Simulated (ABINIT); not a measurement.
TlBi2:

```
Bi Tl
1.0
     5.70866    0.00000    0.00000
    -2.85433    4.94385    0.00000
     0.00000    0.00000    3.39376
Bi Tl
2 1
Direct
  0.33333 0.66667 0.50000
  0.66667 0.33333 0.50000
  0.00000 0.00000 0.00000
```

The cell is a database's computed one.

Base run:

| Item | Value |
| --- | --- |
| Program | ABINIT 10.8.3 (patched build) |
| Functional | PW91 |
| Potentials or basis | JTH PAW PBE v2.0 |
| Cutoff | 599 eV |
| k mesh | 6 × 6 × 8 |
| Occupations | fermi-dirac, width 0.05 eV |
| Spin | no spin polarisation |

Its results: band gap on the k mesh none (metal or under the smearing width); pressure 0.7 GPa.

Problem. The run is repeated on the same cell with these changes: functional from PW91 to rPW86PBE. What comes out?

Solution. Band gap on the k mesh none (metal or under the smearing width); pressure 4.0 GPa.

Caveats: the PAW data sets were made with another functional, which shifts forces and pressure a little; spin-orbit coupling is left out, which moves the levels of the heavy elements.

Wall-clock times with 3 atoms in the input: rPW86PBE band structure, 6.4 min; PW91 band structure, 7 min. They ran on one thread of Arm Neoverse V1. Launch command: `abinit run.abi > log 2>&1`. Each time covers all that its run computed. The hosts were shared with other jobs.
